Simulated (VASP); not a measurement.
CaGe2, 3 atoms in the cell. The structure is trigonal, space group R-3m (No. 166). Conventional cell: a = 3.975 Å, b = 3.975 Å, c = 15.743 Å, α = 90.00°, β = 90.00°, γ = 120.00°. Around Ca (site symmetry -3m) lie 8 Ge at 3.09 to 3.17 Å. Around Ge (site symmetry 3m) lie 3 Ge at 2.54 Å. The cell comes from a database or a generator and needn't be the stable form of this composition.

* Program: VASP 6.6.1
* Task: single point
* Functional: PBEsol
* Potentials or basis: VASP PAW PBE potentials, release 64 (Ca_sv, Ge_d)
* Cutoff: 520 eV
* k mesh: 6 × 6 × 6
* Occupations: fermi-dirac, width 0.1 eV
* Spin: no spin polarisation
* Dipole correction: no
* Further INCAR settings: ALGO = Fast; EDIFF = 1e-06; NBANDS = 26

Potentials or basis: VASP PAW PBE potentials, release 64 (Ca_sv, Ge_d).

Run with:

```console
$ cat potpaw_PBE.64/Ca_sv/POTCAR potpaw_PBE.64/Ge_d/POTCAR > POTCAR
$ mpirun -np 1 vasp_std > vasp.out
```

Hardware: 1 thread of AMD EPYC 7R13 Processor (Zen 3) (shared host).

Q: How long does it take, and how much memory?

A: Run time: 6.6 min on 1 thread of AMD EPYC 7R13 Processor (Zen 3), with other jobs on the host, peak memory 0.31 GiB. Counts: scf iterations 30, k points 32.
